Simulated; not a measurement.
**TiNi: the effect of functional**

The system is TiNi.

```xyz
2
Lattice="2.9680 0.0000 0.0000 0.0000 2.9680 0.0000 0.0000 0.0000 2.9680" Properties=species:S:1:pos:R:3 pbc="T T T"
Ni    0.0000    0.0000    0.0000
Ti    1.4840    1.4840    1.4840
```

The cell comes from a database or a generator and needn't be the stable form of this composition.

The cell isn't the ideal one: volume scaled by 0.98.

Alike in all runs:

```yaml
Program: an electronic-structure code
Task: single point
Potentials_or_basis: built-in PAW
k_mesh: 9 × 9 × 9
Occupations: fermi-dirac, width 0.05 eV
Spin: collinear spin, ferromagnetic start
Starting_moments: "[1.0, 1.0] μB"
```

Question: One run gave: pressure 4.0 GPa; moment 0.52 μB. Which functional did it use?
A. r2SCAN
B. LDA
C. PBEsol

Answer: A.

| functional | cutoff | pressure (GPa) | moment (μB) |
| --- | --- | --- | --- |
| LDA | 420 eV (not typed: the program's choice for these potentials) | -5.5 | 0.00 |
| PBEsol | 420 eV (not typed: the program's choice for these potentials) | 0.4 | 0.00 |
| r2SCAN | 500 eV (not typed: the program's choice for these potentials) | 4.0 | 0.52 |

Caveats: the PAW data sets come from PBE, with cores solved anew for the run's functional, which leaves a small shift of forces and pressure; the starting moments weren't kept (some runs); the magnetic or orbital state may not be the lowest (some runs).

Wall-clock times with 2 atoms in the input: LDA single point, 2.5 s; PBEsol single point, 2.6 s; r2SCAN single point, 12 s. They ran on 2 threads of Arm Neoverse V1. Launch command: `dft run input.yaml --threads 2 --pin off --max-ram 5632MiB --backend cpu --events-out ev --progress --plain --runs-dir out`. The times give a sense of scale, and aren't a controlled comparison. The hosts were shared, so the times are rough. The program was a development build.
